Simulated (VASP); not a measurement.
# MgO2 (Pa-3) in VASP: a series of runs, part 2 of 2

VASP 6.6.1. The steps go on from the part before.

## (6) Relaxation of cell and atoms, PBE

The input, INCAR:

```
SYSTEM = MgO2
  PREC = Accurate
  ENCUT = 980
  EDIFF = 1E-6
  ISMEAR = -1
  SIGMA = 0.05
  LREAL = .FALSE.
  LASPH = .TRUE.
  NELM = 100
  ALGO = Fast
  ISIF = 3
  LWAVE = .FALSE.
  LCHARG = .FALSE.
  GGA = PE
  IBRION = 2
  NSW = 40
  EDIFFG = -0.01
```

The input, KPOINTS:

```
regular mesh
0
G
  6 6 6
  0 0 0
```

The input, POSCAR:

```
MgO2
1.0
    4.8286124700      0.0000000000      0.0000000000
    0.0000000000      4.8286124700      0.0000000000
    0.0000000000      0.0000000000      4.8286124700
Mg O
4 8
Direct
    0.0000000000      0.0000000000      0.0000000000
    0.5000000000      0.0000000000      0.5000000000
    0.5000000000      0.5000000000      0.0000000000
    0.0000000000      0.5000000000      0.5000000000
    0.5894244400      0.9105755600      0.0894244400
    0.9105755600      0.0894244400      0.5894244400
    0.0894244400      0.5894244400      0.9105755600
    0.4105755600      0.4105755600      0.4105755600
    0.5894244400      0.5894244400      0.5894244400
    0.9105755600      0.4105755600      0.0894244400
    0.0894244400      0.9105755600      0.4105755600
    0.4105755600      0.0894244400      0.9105755600
```

Potentials or basis: VASP PAW PBE potentials, release 64 (Mg, O_h).

Command:

```
$ cat potpaw_PBE.64/Mg/POTCAR potpaw_PBE.64/O_h/POTCAR > POTCAR
$ mpirun -np 1 vasp_std > vasp.out
```

OUTCAR:

```text
SYSTEM = MgO2
   PREC = Accurate
   ENCUT = 980
   EDIFF = 1E-6
   ISMEAR = -1
   LREAL = .FALSE.
   LASPH = .TRUE.
   NELM = 100
   ISIF = 3
   GGA = PE
   IBRION = 2
   NSW = 40
   EDIFFG = -0.01

 ion  position               nearest neighbor table
   1  0.000  0.000  0.000-   5 2.07   6 2.07   7 2.07  10 2.07  11 2.07  12 2.07   2 3.41   3 3.41
                             4 3.41   2 3.41   4 3.41   3 3.41   4 3.41   4 3.41   2 3.41   3 3.41
   2  0.500  0.000  0.500-   5 2.07   6 2.07   8 2.07   9 2.07  11 2.07  12 2.07   1 3.41   3 3.41
                             4 3.41   1 3.41   3 3.41   3 3.41   4 3.41   3 3.41   1 3.41   4 3.41
   3  0.500  0.500  0.000-   5 2.07   7 2.07   8 2.07   9 2.07  10 2.07  12 2.07   1 3.41   2 3.41
                             4 3.41   2 3.41   4 3.41   1 3.41   2 3.41   2 3.41   1 3.41   4 3.41
   4  0.000  0.500  0.500-   6 2.07   7 2.07   8 2.07   9 2.07  10 2.07  11 2.07   1 3.41   2 3.41
                             3 3.41   1 3.41   3 3.41   1 3.41   2 3.41   1 3.41   2 3.41   3 3.41
   5  0.589  0.911  0.089-  12 1.50   2 2.07   3 2.07   1 2.07
   6  0.911  0.089  0.589-  11 1.50   2 2.07   4 2.07   1 2.07
[... 224 lines left out ...]
  external PRESSURE =      50.7457152 kB  Pullay stress =       0.0000000 kB
[... 171 lines left out ...]
--------------------------------------- Ionic step        5  -------------------------------------------

 number of electron      56.0000015 magnetization

 Free energy of the ion-electron system (eV)
  ---------------------------------------------------
  ext. energy  EPLUGINS =         0.00000000
  ---------------------------------------------------
  free energy    TOTEN  =       -66.40895012 eV

  energy without entropy =      -66.40895012  energy(sigma->0) =      -66.40895012

 E-fermi :   4.3840     XC(G=0): -10.6123

 val. band max:        3.2288449924   @ k =   0.0000   0.0000   0.0000
 cond. band min:       7.1039147931   @ k =   0.3333   0.1667   0.1667
 fundamental gap:      3.8750698006
 Fermi energy:         4.3839529450

 k-point     1 :       0.0000    0.0000    0.0000
  band No.  band energies     occupation
      1     -17.7305      2.00000
      2     -16.9884      2.00000
      3     -16.9884      2.00000
      4     -16.9884      2.00000
      5     -11.4824      2.00000
      6     -11.4824      2.00000
[... 940 lines left out ...]
  FREE ENERGIE OF THE ION-ELECTRON SYSTEM (eV)
  ---------------------------------------------------
  free  energy   TOTEN  =       -66.4089501175 eV

  energy  without entropy=      -66.4089501174  energy(sigma->0) =      -66.40895012

 reached required accuracy - stopping structural energy minimisation
```

Wall time 15 min (1 thread of Intel Xeon Platinum 8488C (Sapphire Rapids), shared host); peak memory 0.5 GiB.

What came out:

- Free energy: -66.4090 eV
- Relaxed volume: 9.72 Å³/atom
- Relaxed cell: a = 4.887 Å, b = 4.887 Å, c = 4.887 Å, α = 90.00°, β = 90.00°, γ = 90.00°
- Space group after relaxing (to 0.05 Å): Pa-3 (No. 205)
- Energy gained by relaxing: 5.5 meV/atom
- Ionic steps: 5
- Pressure after relaxing: 0.1 GPa
- Band gap on the k mesh: 3.88 eV, indirect (least direct gap 3.99 eV)

The path:
```csv
step,energy change (eV),largest force (eV/Å),pressure (GPa),volume (Å³)
1,0.0000,0.0483,5.07,112.58
2,-0.0594,0.2081,-1.32,117.49
3,-0.0623,0.1806,-0.04,116.54
4,-0.0625,0.1823,0.20,116.83
5,-0.0655,0.0003,0.09,116.69
```

Final structure:
```
Mg O
1.0
     4.88665    0.00000    0.00000
     0.00000    4.88665    0.00000
     0.00000    0.00000    4.88665
Mg O
4 8
Direct
  0.00000 0.00000 0.00000
  0.50000 0.00000 0.50000
  0.50000 0.50000 0.00000
  0.00000 0.50000 0.50000
  0.58868 0.91132 0.08868
  0.91132 0.08868 0.58868
  0.08868 0.58868 0.91132
  0.41132 0.41132 0.41132
  0.58868 0.58868 0.58868
  0.91132 0.41132 0.08868
  0.08868 0.91132 0.41132
  0.41132 0.08868 0.91132
```

A k mesh can miss the band edges. PBE gaps usually lie below the measured ones, often by a third to a half.

## (7) For comparison

An earlier run on the cell as given: functional PBEsol; potentials or basis VASP PAW PBE potentials, release 64 (Mg, O); cutoff 520 eV; k mesh 6 × 6 × 6; occupations fermi-dirac, width 0.05 eV; no spin polarisation.

- Pressure: 0.3 GPa
- Largest force: 0.176 eV/Å
- Band gap on the k mesh: 3.85 eV, indirect (least direct gap 3.98 eV)

## (8) The runs side by side

```csv
task,level,potentials or basis,cell,cutoff (eV),smearing,ladder,gap on the mesh (eV),pressure (GPa),relaxed volume (Å³/atom),largest force (eV/Å)
relaxation of cell and atoms,revPBE+D4,"VASP PAW PBE potentials, release 64 (Mg, O)",relaxed,600,fermi-dirac 0.05 eV,-,3.88,-0.1,9.58,0.02
single point,PBE,"VASP PAW PBE potentials, release 64 (Mg, O)",as given,520,gaussian 0.012 eV,-,3.95,5.3,-,0.09
single point,PBE,"VASP PAW PBE potentials, release 64 (Mg, O)",as given,520,gaussian 0.015 eV,-,3.95,5.3,-,0.09
relaxation of cell and atoms,PBE,"VASP PAW PBE potentials, release 64 (Mg, O_h)",relaxed,980,fermi-dirac 0.05 eV,-,3.88,0.1,9.72,-
single point,PBEsol,"VASP PAW PBE potentials, release 64 (Mg, O)",as given,520,fermi-dirac 0.05 eV,free,3.85,0.3,-,0.18
```

Alike in all rows: no spin polarisation; k mesh 6 × 6 × 6.

Caveats: the PAW data sets were made with another functional, which shifts forces and pressure a little (some runs).

Total energies depend on the potentials used, so only differences within one code and one set of settings carry meaning.
